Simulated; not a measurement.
TiHgO3:

```
Hg Ti O
1.0
     3.92131    0.00000    0.00000
     0.00000    3.92131    0.00000
     0.00000    0.00000    3.92131
Hg Ti O
1 1 3
Direct
  0.00000 0.00000 0.00000
  0.50000 0.50000 0.50000
  0.00000 0.50000 0.50000
  0.50000 0.00000 0.50000
  0.50000 0.50000 0.00000
```

The cell comes from a database or a generator and needn't be the stable form of this composition.

* Program: an electronic-structure code
* Task: relaxation of cell and atoms
* Functional: PBEsol
* Potentials or basis: built-in PAW
* Cutoff: 420 eV (not typed: the program's choice for these potentials)
* k mesh: 7 × 7 × 7
* Occupations: fermi-dirac, width 0.05 eV
* Spin: no spin polarisation

At the start: volume 12.06 Å³/atom.

How do energy, volume and symmetry change on relaxing?

It ends after 6 steps and the volume is 11.54 Å³/atom (-4.3 %); space group Pm-3m (No. 221, to 0.05 Å).

The path:
| step | energy change (eV) | largest force (eV/Å) | volume (Å³) |
| --- | --- | --- | --- |
| 1 | 0.0000 | 0.0000 | 60.30 |
| 2 | -0.0731 | 0.0000 | 57.94 |
| 3 | -0.0743 | 0.0000 | 57.74 |
| 4 | -0.0659 | 0.0000 | 57.74 |
| 5 | -0.0662 | 0.0000 | 57.68 |
| 6 | -0.0660 | 0.0000 | 57.68 |

Final structure:
```yaml
crystal:
  lattice:
    - [3.86366, 0.00000, 0.00000]
    - [0.00000, 3.86366, 0.00000]
    - [0.00000, 0.00000, 3.86366]
  atoms:
    - { symbol: Hg, position: [0.00000, 0.00000, 0.00000] }
    - { symbol: Ti, position: [0.50000, 0.50000, 0.50000] }
    - { symbol: O, position: [0.00000, 0.50000, 0.50000] }
    - { symbol: O, position: [0.50000, 0.00000, 0.50000] }
    - { symbol: O, position: [0.50000, 0.50000, 0.00000] }
```

Caveat: the plane-wave basis is chosen anew once the cell has moved, so the energies of steps on either side of that aren't comparable; the pressure holds a Pulay correction of +0.7 GPa for the finite cutoff; the PAW data sets come from PBE, with cores solved anew for the run's functional, which leaves a small shift of forces and pressure.

Run time: the PBEsol cell relaxation behind this (5 atoms in its input) took 7.4 s on 2 threads of Arm Neoverse V2, with a peak memory of 0.36 GiB. Command: `dft run input.yaml --threads 2 --pin off --max-ram 5632MiB --backend cpu --events-out ev --progress --plain --runs-dir out`. The host was shared, so the time is rough. The program was a development build.
